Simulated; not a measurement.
# Mechanical response of CdS (F-43m)

```
Cd S
1.0
     0.00000    2.93928    2.93928
     2.93928    0.00000    2.93928
     2.93928    2.93928    0.00000
Cd S
1 1
Cartesian
  0.0000 0.0000 0.0000
  4.4089 4.4089 4.4089
```

Computed, not measured; unless marked otherwise by r²SCAN, all-electron LAPW, scalar-relativistic. k mesh 8×8×8, strains of ±0.003, fixed occupations, basis error target 1 meV/atom. The cell was relaxed by PAW under this functional.

The cell is cubic and carries a residual pressure of -0.03 GPa at this level. Each strain component that symmetry leaves independent is applied at ±0.003 and ±0.006, the ions relax wherever a strain frees them, and the stress (tension positive, GPa) is read. Shears are engineering strains, γ = 2ε.

```
strain    size      σxx      σyy      σzz      σyz     σxz     σxy
    xx  -0.006  -0.4066  -0.2986  -0.2986   0.0000  0.0000  0.0000
    xx  -0.003  -0.1863  -0.1314  -0.1314   0.0000  0.0000  0.0000
    xx  +0.003   0.2507   0.1938   0.1938   0.0000  0.0000  0.0000
    xx  +0.006   0.4674   0.3518   0.3518   0.0000  0.0000  0.0000
    yz  -0.006   0.0336   0.0333   0.0333  -0.1553  0.0000  0.0000
    yz  -0.003   0.0330   0.0329   0.0329  -0.0777  0.0000  0.0000
    yz  +0.003   0.0330   0.0329   0.0329   0.0777  0.0000  0.0000
    yz  +0.006   0.0336   0.0333   0.0333   0.1553  0.0000  0.0000
```

The slope is [8(σ(+δ) − σ(−δ)) − (σ(+2δ) − σ(−2δ))]/(12δ), and the program imposes the crystal's symmetry on the matrix.

Q: What are the independent elastic constants?

A: C11 = 72.8, C12 = 54.2, C44 = 25.9 GPa.

Q: Do they meet the Born conditions?

A: C11 − C12 = 18.6, C11 + 2C12 = 181.2 and C44 = 25.9 GPa must all be positive, so the crystal is elastically stable; that says nothing yet of its phonons.

Q: What moduli does a random aggregate of grains have?

A: B = (C11 + 2C12)/3 = 60.4 GPa. G_V = (C11 − C12 + 3C44)/5 = 19.3 and G_R = 5(C11 − C12)C44/(4C44 + 3(C11 − C12)) = 15.1, so G_H = 17.2 GPa. Then E = 9BG/(3B + G) = 47.1 GPa, ν = (3B − 2G)/(6B + 2G) = 0.370 and B/G = 3.51, on the ductile side of Pugh's 1.75 (a rule of thumb, made for metals; it doesn't predict ductility here).

Q: With the density of 4.724 g/cm³, how fast does sound travel, and what Debye temperature follows?

A: 

| direction | slow (m/s) | middle (m/s) | fast (m/s) |
| --- | --- | --- | --- |
| [100] | 2341 | 2341 | 3927 |
| [110] | 1405 | 2341 | 4350 |
| [111] | 1773 | 1773 | 4483 |

The mean of v⁻³ over directions and branches gives v_m = 2121 m/s and θ_D = (ħ/k_B) v_m (6π²n)^(1/3) = 215 K, n being atoms per volume. Young's modulus spans 27 to 68 GPa over directions, and the universal anisotropy index is 1.36.

Q: How far do the constants move if PAW replaces LAPW in the same cell?

A: 

```csv
constant,LAPW (GPa),PAW (GPa),difference
C11,72.8,72.7,-0.1
C12,54.2,54.3,0.1
C44,25.9,25.8,-0.1
```

Known limits: constants at zero field, no piezoelectric stiffening; the frozen-core PAW files of the compared runs were fitted under PBE, their cores solved anew for this functional.

Timing: of two timed runs behind this (r2SCAN elastic-constant; inputs of 2 atoms), the shorter took 4.3 min of wall time and the longer 10 min, on one thread of Arm Neoverse V2. Launch command: `dft run input.yaml --threads 1 --pin off --max-ram 2560MiB --backend cpu --events-out ev --progress --plain --runs-dir out`. The hosts were shared with other jobs. The program was a development build.
